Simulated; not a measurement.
**CuPd: a single-point run**

Wanted: a converged single-point run for CuPd, and a check of what comes out. The structure is shown as the input types it.

Method: Kohn-Sham DFT, with the functional, basis and potentials that each input names (as first typed).

## 1. The system as given

It takes space group P4/mmm (No. 123, tetragonal). The conventional cell has a = 2.973 Å, b = 2.973 Å, c = 3.018 Å, α = 90.00°, β = 90.00°, γ = 90.00°. Cu (site symmetry 4/mmm) has 8 Pd at 2.59 Å and 6 Cu at 2.97 to 3.02 Å as nearest neighbours. Pd (site symmetry 4/mmm) is surrounded by 8 Cu at 2.59 Å and 6 Pd at 2.97 to 3.02 Å.

As a file:

```
CELL_PARAMETERS angstrom
2.97317 0.00000 0.00000
0.00000 2.97317 0.00000
0.00000 0.00000 3.01788
ATOMIC_POSITIONS crystal
Cu 0.00000 0.00000 0.00000
Pd 0.50000 0.50000 0.50000
```

## 2. The calculation

input.yaml reads:

```yaml
crystal:
  lattice:
    - [2.9731711243, 0.0, 0.0]
    - [0.0, 2.9731711243, 0.0]
    - [0.0, 0.0, 3.01788]
  atoms:
    - { symbol: Cu, position: [0.0, 0.0, 0.0] }
    - { symbol: Pd, position: [0.5, 0.5, 0.5] }
kpoints:
  mp_grid: { grid: [14, 14, 14] }
scf:
  occupations: { method: fermi_dirac, width: 0.05 }
  max_iter: 60
hamiltonian:
  xc: pbe
  pseudopotentials: { kind: paw }
  hubbard: { sites: [{ species: Cu, l: d, u_eff: 20.0 }] }
output:
  forces: true
  stress: true
  eigenvalues: true
  efg: { contact_densities: true }
```

On the command line:

```sh
dft run input.yaml --threads 1 --pin off --max-ram 2048MiB --backend cpu --events-out ev --progress --plain --runs-dir out
```

What happens when this is run?

The run converged and reported no error, with warnings (filled band counts differ across k points, gradients without spin orbit). Convergence says nothing about whether the input makes sense.

The suspect setting: hamiltonian.hubbard.sites is [{species: Cu, l: d, u_eff: 20.0}]. A U of this value distorts the shell's occupations and the levels near the Fermi energy.

Run again and compare: delete hamiltonian.hubbard.sites.

Timing: of two timed runs behind this (inputs of 2 atoms), the shorter took 10 s of wall time and the longer 20 s, on one thread of Arm Neoverse V1. The hosts were shared, so the times are rough. The program was a development build.
